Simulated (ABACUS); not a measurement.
## TiPbO3: equation of state with PBE

The system is TiPbO3.

```xyz
5
Lattice="3.9690 0.0000 0.0000 0.0000 3.9690 0.0000 0.0000 0.0000 3.9690" Properties=species:S:1:pos:R:3 pbc="T T T"
Pb    0.0000    0.0000    0.0000
Ti    1.9845    1.9845    1.9845
O     0.0000    1.9845    1.9845
O     1.9845    1.9845    0.0000
O     1.9845    0.0000    1.9845
```

Measurements of this composition are mostly on another form, of space group No. 99.

| Item | Value |
| --- | --- |
| Program | ABACUS 3.10.1 |
| Task | equation of state |
| Functional | PBE |
| Potentials or basis | PseudoDojo NC SR 0.4.1 PBE standard |
| Cutoff | 1361 eV |
| Density cutoff | 5442 eV |
| Basis | DZP LCAO (the cutoffs set its grid) |
| k mesh | 7 × 7 × 7 |
| Occupations | fermi-dirac, width 0.05 eV |
| Spin | no spin polarisation |
| Radial cutoff of the potentials (pseudo_rcut) | 7 bohr |
| SCF threshold on the density | 1e-07 |
| Max SCF steps | 100 |
| Eigensolver | genelpa |
| Mixing | broyden |
| Mixing share | 0.7 |
| Symmetry key | 1 |

```
Equilibrium volume                      : 12.57 Å³/atom
Bulk modulus                            : 170 GPa
Pressure derivative of the bulk modulus : 4.5
```

Energy against volume, from the lowest point:
```tsv
volume (Å³/atom)	energy (meV/atom)
11.755	31.59
12.005	14.54
12.255	4.24
12.505	0.00
12.755	1.22
13.005	7.33
13.255	17.77
```

All runs of the series together: 67 s on 4 threads of Intel(R) Xeon(R) Platinum 8488C (Sapphire Rapids) (shared host).

Caveat: the atomic orbitals were generated for these runs and aren't a published set; the basis of atomic orbitals isn't converged, which shifts pressures, moduli and gaps. Spin-orbit coupling is left out, which matters for the levels of Pb.
